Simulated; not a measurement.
**One structure, 3 elements: RhS2, RhSe2, Te2Rh**

Plane-wave DFT with scalar-relativistic PAW potentials, cutoff 420 eV, Γ-centred meshes chosen by cell and gap, Gaussian smearing with energies taken to zero width. Every cell was relaxed (cell and atoms) in a run of its own, within the symmetry of its start. Functional: PBE.

All members share space group Pa-3 and the same sites; only the element on one set of sites changes (S, Se, Te). Members needn't be the stable form of their composition. Energies over the elements, where given, are against the elements' standard states in the same functional (H₂, N₂, O₂ and halogens uncorrected, Hg as a solid). The first member:

Space group Pa-3 (No. 205). a = 5.753 Å, b = 5.753 Å, c = 5.753 Å, α = 90.00°, β = 90.00°, γ = 90.00°
```
atom site symmetry x y z
  Rh    4a      .-3.  0.0000  0.0000  0.0000
   S    8c       .3.  0.3892  0.3892  0.3892
```

| compound | V (Å³/atom) | a (Å) | energy over elements (eV/atom) |
| --- | --- | --- | --- |
| RhS2 | 15.86 | 5.753 | -0.387 |
| Te2Rh | 23.20 | 6.530 | -0.389 |

Task: Predict the member with Se.

Result: V (Å³/atom) 18.75, a (Å) 6.082, energy over elements (eV/atom) -0.397. Interpolating linearly in period between S and Te would give 19.53 Å³/atom (4.2 % too large), with -0.388 eV/atom over the elements. Over the whole series the volume grows at each step down the group; all are metallic on the mesh; binding against the elements is strongest for Se.

Spin-orbit coupling is left out, which matters for the bands of heavy elements.

Cost: 7 timed runs behind this took 2.7 s to 3.8 min of wall time each (median 25 s), on 1 to 10 threads of various Arm Neoverse and Intel Xeon processors (where recorded). Launch command of the longest: `dft run input.yaml --threads 1 --pin off --max-ram 2560MiB --backend cpu --events-out ev --progress --plain --runs-dir out`. Some hosts were shared, and the program was a development build.
